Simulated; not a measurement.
# Calculated gradients around a point defect for ZnS with Br replacing S

Defect: Br replacing S, cell charge +1, 48 atoms; a supercell of ZnS (wurtzite type, P6_3mc) built from a structure deposited in the COD, with all atoms left at the host's positions.

```
CELL_PARAMETERS angstrom
7.62200 0.00000 0.00000
-5.71650 9.90127 0.00000
0.00000 0.00000 12.46800
ATOMIC_POSITIONS crystal
Zn 0.16667 0.22222 0.00000
Zn 0.16667 0.22222 0.50000
Zn 0.16667 0.55556 0.00000
Zn 0.16667 0.55556 0.50000
Zn 0.16667 0.88889 0.00000
Zn 0.16667 0.88889 0.50000
Zn 0.66667 0.22222 0.00000
Zn 0.66667 0.22222 0.50000
Zn 0.66667 0.55556 0.00000
Zn 0.66667 0.55556 0.50000
Zn 0.66667 0.88889 0.00000
Zn 0.66667 0.88889 0.50000
Zn 0.33333 0.11111 0.25000
Zn 0.33333 0.11111 0.75000
Zn 0.33333 0.44444 0.25000
Zn 0.33333 0.44444 0.75000
Zn 0.33333 0.77778 0.25000
Zn 0.33333 0.77778 0.75000
Zn 0.83333 0.11111 0.25000
Zn 0.83333 0.11111 0.75000
Zn 0.83333 0.44444 0.25000
Zn 0.83333 0.44444 0.75000
Zn 0.83333 0.77778 0.25000
Zn 0.83333 0.77778 0.75000
Br 0.16667 0.22222 0.19250
S 0.16667 0.22222 0.69250
S 0.16667 0.55556 0.19250
S 0.16667 0.55556 0.69250
S 0.16667 0.88889 0.19250
S 0.16667 0.88889 0.69250
S 0.66667 0.22222 0.19250
S 0.66667 0.22222 0.69250
S 0.66667 0.55556 0.19250
S 0.66667 0.55556 0.69250
S 0.66667 0.88889 0.19250
S 0.66667 0.88889 0.69250
S 0.33333 0.11111 0.44250
S 0.33333 0.11111 0.94250
S 0.33333 0.44444 0.44250
S 0.33333 0.44444 0.94250
S 0.33333 0.77778 0.44250
S 0.33333 0.77778 0.94250
S 0.83333 0.11111 0.44250
S 0.83333 0.11111 0.94250
S 0.83333 0.44444 0.44250
S 0.83333 0.44444 0.94250
S 0.83333 0.77778 0.44250
S 0.83333 0.77778 0.94250
```

Atoms are numbered from 1 in the order listed; like atoms form one site, named after its first atom.

The defect sits at fractional position (0.1667, 0.2222, 0.1925).

Computed with an electronic-structure code: DFT, PBE, plane waves and PAW, scalar-relativistic, 420 eV cutoff, Γ-centred 3×2×2 k-points, Fermi–Dirac smearing 0.01 eV, cell charge +1.

Conventions: |V_zz| ≥ |V_yy| ≥ |V_xx|, η = (V_xx − V_yy)/V_zz, C_Q = eQV_zz/h.

Moments used: Q(79Br) = 308.7 mb; Q(67Zn) = 122.0 mb; Q(33S) = -69.40 mb.

The last gradient column comes from a run on the pure host: its own cell of 4 atoms at the same lattice, PBE, 10×10×6 k-points, atoms as given. Small differences can come from the two k-meshes. The host run has forces up to 0.3 eV/Å, so its positions are off equilibrium and its gradients hang on them.

(1) What gradients do the nuclei at and around the defect feel?

Results:

(1) The run is not spin-polarised.

```
site  atoms alike  distance (Å)  V_zz (10²¹ V/m²)     η  C_Q (MHz)  V_zz (η) in the pure host
  Br            1          0.00             -3.14  0.41      -23.4             S -0.62 (0.00)
Zn15            1          2.31              4.18  0.51       12.3                1.82 (0.00)
Zn19            1          2.31              4.01  0.48       11.8                1.82 (0.00)
Zn13            1          2.31              3.98  0.47       11.7                1.82 (0.00)
 Zn1            1          2.40              6.62  0.01       19.5                1.82 (0.00)
 S29            1          3.81              2.18  0.73      -3.65               -0.62 (0.00)
 S35            1          3.81              2.13  0.69      -3.58               -0.62 (0.00)
 S33            1          3.81              1.97  0.83      -3.30               -0.62 (0.00)
 S27            1          3.81              2.01  0.87      -3.37               -0.62 (0.00)
 S32            1          7.31              0.15  0.74     -0.244               -0.62 (0.00)
Zn18            1          8.02              2.03  0.01       5.99                1.82 (0.00)
```

The nearest sites are listed, then the nearest (where missing) and the farthest of each element: 11 of 48 sites, with |V_zz| up to 2.92 on the others.

Against the pure host, among the host's own atoms, the gradient tensor moves most on Zn1 at 2.40 Å, by 4.80 along its most changed direction (V_zz from 1.82 to 6.62); on Zn18, the farthest listed (8.02 Å), it moves by 0.22. On Zn15, Zn19, Zn13, S29, S35, S33, S27 and S32 the largest value lies along another axis than in the host, so the two V_zz can't be compared directly.

The impurity has 4 Zn at 2.31–2.40 Å.

The defect repeats with the cell of 48 atoms, so it feels its images. S32 and Zn18 lie about as near to a second image as to the first, so V_zz and η there (zeros too) aren't those beside a lone defect. The shape of the repeated cell lowers the symmetry of the defect's site from 3m to 1, so η and the spread among like neighbours partly reflect the cell. A uniform background compensates the cell's charge. The neighbours have not yet relaxed around the defect (largest force 2.4 eV/Å), and relaxing can change the values around it severalfold. Where η is near 1 the sign of V_zz means little.

Hardware: 4 threads of Arm Neoverse V1 (aarch64; 8 cores open to the job, memory cap 8.0 GiB, no GPU), a shared host with a load of 0.4 a core. Wall time 1.8 min, CPU time 7.2 min, peak memory 4.9 GiB.
